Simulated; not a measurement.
## TePd: a prediction, then the measurements

These are results of an electronic-structure code, DFT PBE, scalar-relativistic, plane waves, PAW, not measurements.

Settings: cutoff 420 eV, Γ-centred mesh 12×12×8 on the computed 4-atom cell, Gaussian smearing of 0.10 eV; no spin polarisation.

Relaxed structure:

```
Te Pd
1.0
     4.21571    0.00000    0.00000
    -2.10786    3.65091    0.00000
     0.00000    0.00000    5.73744
Te Pd
2 2
Direct
  0.33333 0.66667 0.25000
  0.66667 0.33333 0.75000
  0.00000 0.00000 0.00000
  0.00000 0.00000 0.50000
```

```json
{
 "Space group": "P6_3/mmc (No. 194)",
 "Volume per atom": "22.08 Å³",
 "Formation energy from the elements' standard states (uncorrected)": "-0.350 eV/atom",
 "Kohn–Sham band gap": "none (metal)",
 "Density of states at the Fermi level": "1.8 states/eV per cell",
 "Orbital (Löwdin) character within 0.5 eV of the Fermi level": "Te 5p 57 %, Pd 4d 35 %, unprojected 5 %",
 "Bader charge by site (e)": "Te (2 in the cell) 0.17, Pd (2 in the cell) -0.17"
}
```

Spin-orbit coupling is left out, which matters for the bands of heavy elements.

**Against measurements.**

Measured lattice constant a of TePd: 4.152 Å (“Evidence for unconventional superconductivity and nontrivial topology in PdTe”, 2023, pmc:10133450). This calculation gives 4.216 Å (+1.5 %). Against the measured lattice constant c of TePd, 5.671 Å (“Evidence for unconventional superconductivity and nontrivial topology in PdTe”, 2023, pmc:10133450), the calculated 5.737 Å is off by +1.2 %. The calculation is for 0 K without zero-point motion.

It was relaxed from a cell as deposited in COD. Löwdin shares on free-atom orbitals overweight diffuse shells.

Wall times with 4 atoms in the input, where recorded: PBE cell relaxation, 36 s; PBE single point, 71 s. They ran on one thread of Arm Neoverse V1. Launch command: `dft run input.yaml --threads 1 --pin off --max-ram 2560MiB --backend cpu --events-out ev --progress --plain --runs-dir out`. The times give a sense of scale, and aren't a controlled comparison. The hosts were shared, so the times are rough. The program was a development build.
